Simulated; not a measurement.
CoH (Fm-3m); total moment held at 0.79 μB.

```xyz
2
Lattice="0.0000 1.8430 1.8430 1.8430 0.0000 1.8430 1.8430 1.8430 0.0000" Properties=species:S:1:pos:R:3 pbc="T T T"
Co    0.0000    0.0000    0.0000
H     1.8430    1.8430    1.8430
```

The source of the geometry is a structure from the Materials Project; atoms and cell stay fixed.

Settings: PBE, 15×15×15 k mesh, Fermi–Dirac smearing of 0.05 eV. PAW means the program on its default frozen-core files. Site moments are integrated in spheres about the atoms. Start moments (μB): Co1 0.79.

The self-consistent cycle went as follows.

| iteration | Harris–Foulkes energy less the last (meV) | density residual (eV) | M (μB) | ∫|m| (μB) |
| --- | --- | --- | --- | --- |
| 1 | 0.639 | 6.5e-02 | 0.7900 | 0.8308 |
| 2 | 9.430 | 2.0e-02 | 0.7900 | 0.8463 |
| 3 | -15.836 | 7.9e-02 | 0.7900 | 0.8905 |
| 4 | -0.166 | 6.2e-03 | 0.7900 | 0.8969 |
| 5 | 0.081 | 5.7e-05 | 0.7900 | 0.9072 |
| 6 | -0.001 | 4.1e-05 | 0.7900 | 0.9101 |
| 7 | 0.000 | 3.7e-06 | 0.7900 | 0.9107 |
| 8 | 0.000 | 1.4e-08 | 0.7900 | 0.9108 |

Site moments (μB): Co1 0.80, H2 -0.02. Cell moment 0.79 μB.

The runs typed with the search for lower states off end where their start leads. The magnetic state is the one that this cell and start allow. It needn't be the compound's measured order, which may need a larger cell or be absent.

Time and hardware: the run behind this (2 atoms in its input) took 3.8 s on one thread of Arm Neoverse V2, with a peak memory of 0.28 GiB. Command: `dft run input.yaml --threads 1 --pin off --max-ram 3072MiB --backend cpu --events-out ev --progress --plain --runs-dir out`. The host was shared, so the time is rough. The program was a development build.
